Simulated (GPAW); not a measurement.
Set up this calculation in GPAW 26.7.0, as an ASE script.

- Task: relaxation of cell and atoms
- Functional: PBEsol
- Potentials or basis: PAW data sets generated in the run's folder for this functional
- Cutoff: 600 eV
- Basis: pw
- k mesh: 8 × 8 × 5
- Occupations: fermi-dirac, width 0.05 eV
- Spin: no spin polarisation
- Target pressure: 5 GPa
- Maxiter: 150
- Optimizer: BFGS
- Fmax: 0.02 eV/Å
- Max steps: 60
- Target pressure: 5 GPa
- Convergence: density=1e-05 forces=0.0001

Ru:

```xyz
2
Lattice="2.7058 0.0000 0.0000 -1.3529 2.3433 0.0000 0.0000 0.0000 4.2819" Properties=species:S:1:pos:R:3 pbc="T T T"
Ru    1.3529    0.7811    3.2114
Ru    0.0000    1.5622    1.0705
```

One way to write it, as run:

run.py

```python
from ase import Atoms
from ase.filters import FrechetCellFilter
from ase.io import write
from ase.optimize import BFGS
from ase.units import GPa
from gpaw import GPAW, PW, setup_paths

setup_paths.insert(0, '.')

atoms = Atoms(['Ru', 'Ru'],
              cell=[[2.7058, 0.0, 0.0],
                    [-1.3529, 2.3432915376, 0.0],
                    [0.0, 0.0, 4.2819]],
              scaled_positions=[[0.6666666667, 0.3333333333, 0.75],
                                [0.3333333333, 0.6666666667, 0.25]],
              pbc=True)

calc = GPAW(mode=PW(600),
            xc='PBEsol',
            kpts={'size': (8, 8, 5), 'gamma': True},
            occupations={'name': 'fermi-dirac', 'width': 0.05},
            nbands=29,
            convergence={'density': 1e-05, 'forces': 0.0001},
            maxiter=150,
            txt='gpaw.txt')
atoms.calc = calc
opt = BFGS(FrechetCellFilter(atoms, scalar_pressure=5 * GPa), trajectory='relax.traj', logfile='-')
done = opt.run(fmax=0.02, steps=60)
calc.write('gs.gpw')
write('result.traj', atoms)
print('Converged:', done)
print('Cell:', atoms.cell.cellpar().round(4))
print('Volume:', round(atoms.get_volume(), 4))
print(atoms.get_scaled_positions().round(5))
```

Potentials or basis: PAW data sets generated in the run's folder for this functional, pw.

Launch:

```sh
$ gpaw-setup -f PBEsol Ru
$ OMP_NUM_THREADS=1 python run.py
```

Results of the run:

| Quantity | Value |
| --- | --- |
| Relaxed volume | 13.08 Å³/atom |
| Relaxed cell | a = 2.674 Å, b = 2.674 Å, c = 4.227 Å, α = 90.00°, β = 90.00°, γ = 120.00° |
| Space group after relaxing (to 0.05 Å) | P6_3/mmc (No. 194) |
| Energy change on relaxing (the enthalpy is what falls) | -3.5 meV/atom |
| Ionic steps | 4 |
| Pressure after relaxing | 5.0 GPa |
| Band gap on the k mesh | none (metal or under the smearing width) |

Caveat: the real-space grid changes only in steps as the cell moves.

It took 2.1 min on 1 thread of Intel(R) Xeon(R) Processor @ 2.50GHz (Skylake/Cascade Lake), on a shared host, peak memory 0.2 GiB.
